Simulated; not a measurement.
# ZnO (P6_3mc): a single-point run

Aim: a sound single-point run of ZnO (P6_3mc). The structure is shown as the input types it.

Computed with an electronic-structure code (DFT PBE, scalar-relativistic, plane waves, PAW, unless a step's input says otherwise).

## Step 1: The starting structure

It takes space group P6_3mc (No. 186, hexagonal). Conventional cell: a = 3.279 Å, b = 3.279 Å, c = 5.293 Å, α = 90.00°, β = 90.00°, γ = 120.00°. Zn (site symmetry 3m) is surrounded by 4 O at 2.00 to 2.01 Å. Around O (site symmetry 3m) lie 4 Zn at 2.00 to 2.01 Å.

Structure file:

```cif
data_structure
_symmetry_space_group_name_H-M 'P 1'
_symmetry_Int_Tables_number 1
_cell_length_a 3.2794
_cell_length_b 3.2794
_cell_length_c 5.2935
_cell_angle_alpha 90.000
_cell_angle_beta 90.000
_cell_angle_gamma 120.000
_cell_volume 49.30
loop_
_atom_site_label
_atom_site_type_symbol
_atom_site_fract_x
_atom_site_fract_y
_atom_site_fract_z
_atom_site_occupancy
Zn1 Zn 0.33333 0.66667 0.00151 1
Zn2 Zn 0.66667 0.33333 0.50151 1
O1 O 0.33333 0.66667 0.38059 1
O2 O 0.66667 0.33333 0.88059 1
```

## Step 2: The calculation

The input, input.yaml:

```yaml
crystal:
  lattice:
    - [3.279440105096, 2.886750322673e-11, 0.0]
    - [-1.639720052573, 2.840078441189, 0.0]
    - [0.0, 0.0, 5.2934578173]
  atoms:
    - { symbol: Zn, position: [0.3333333333333, 0.6666666666667, 0.0015089684] }
    - { symbol: Zn, position: [0.6666666666667, 0.3333333333333, 0.5015089684] }
    - { symbol: O, position: [0.3333333333333, 0.6666666666667, 0.3805910316] }
    - { symbol: O, position: [0.6666666666667, 0.3333333333333, 0.8805910316] }
basis:
  ecutwfc: 420
  ecutrho_ratio: 4
kpoints:
  mp_grid: { grid: [12, 12, 8] }
hamiltonian:
  xc: pbe
scf:
  occupations: { method: gaussian, width: 0.05 }
  mixing: { algorithm: anderson, beta: 0.005, ndim: 1 }
  max_iter: 50
output:
  forces: true
  stress: true
```

On the command line:

```console
> dft run input.yaml --threads 2 --pin off --max-ram 2662MiB --backend cpu --events-out ev --progress --plain --runs-dir out
```

**Question.** How will this run end, and is anything wrong with its input?

The run converged and reported no error. Convergence says nothing about whether the input makes sense.

Look at the input: scf.mixing.algorithm is anderson; scf.mixing.beta is 0.005; scf.mixing.ndim is 1. What could go wrong: mixing too weak. The residual crept for many cycles and then fell at once, which so weak a step can't do by itself: the program changed its mixing. Several mixing settings were changed at once, so this run can't tell how much each is to blame.

Run again and compare: delete scf.mixing.algorithm, scf.mixing.beta and scf.mixing.ndim (the default then holds).
